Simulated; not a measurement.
## P6_3mc: 4 crystals compared

All 4 crystals share space group P6_3mc (No. 186) and the same kinds of sites, 4 atoms in the primitive cell. They are database entries and needn't be the stable phases. The set is a selection: crystals with gaps under 0.25 eV or edges off the refined points were left out. Cells are relaxed by PAW under the functional.

Quantity: Kohn-Sham band edges (the gap between refined extrema, the direct gap on the fine mesh). Level: PBEsol, all-electron LAPW, scalar-relativistic.

```csv
crystal,cell (conventional),fine k mesh,smearing (eV)
CdS,"a = 4.124, c = 6.710 Å",10×10×6,none
CdSe,"a = 4.301, c = 7.023 Å",10×10×6,none
CdTe,"a = 4.584, c = 7.519 Å",8×8×6,none
CuCl,"a = 3.717, c = 6.183 Å",10×10×6,none
```

**Question.** Rank them by ε∞ without local fields (PAW), lowest first.
A. CdTe
B. CuCl
C. CdSe
D. CdS

**Answer.** B (5.81), D (6.69), C (8.36), A (9.25).

All values:

```tsv
crystal	gap (eV)	least direct gap (eV)	electron conductivity mass (mₑ)	ε∞ without local fields (PAW)
CdS	1.09	1.09	0.119	6.69
CdSe	0.54	0.54	0.054	8.36
CdTe	0.68	0.68	0.058	9.25
CuCl	0.60	0.60	0.208	5.81
```

Caveats: no spin-orbit coupling on heavy atoms (CdS, CdSe, CdTe); semilocal gaps are low, and light masses and ε∞ follow the gap.

Time and hardware: 12 timed runs behind this (inputs of 4 atoms) took 11 s to 8.8 min of wall time each (median 92 s), on 2 threads of various AMD EPYC and Arm Neoverse processors. Launch command: `dft run input.yaml --threads 2 --pin off --max-ram 6144MiB --backend cpu --events-out ev --progress --plain --runs-dir out`. The hosts were shared, so the times are rough. The program was a development build.
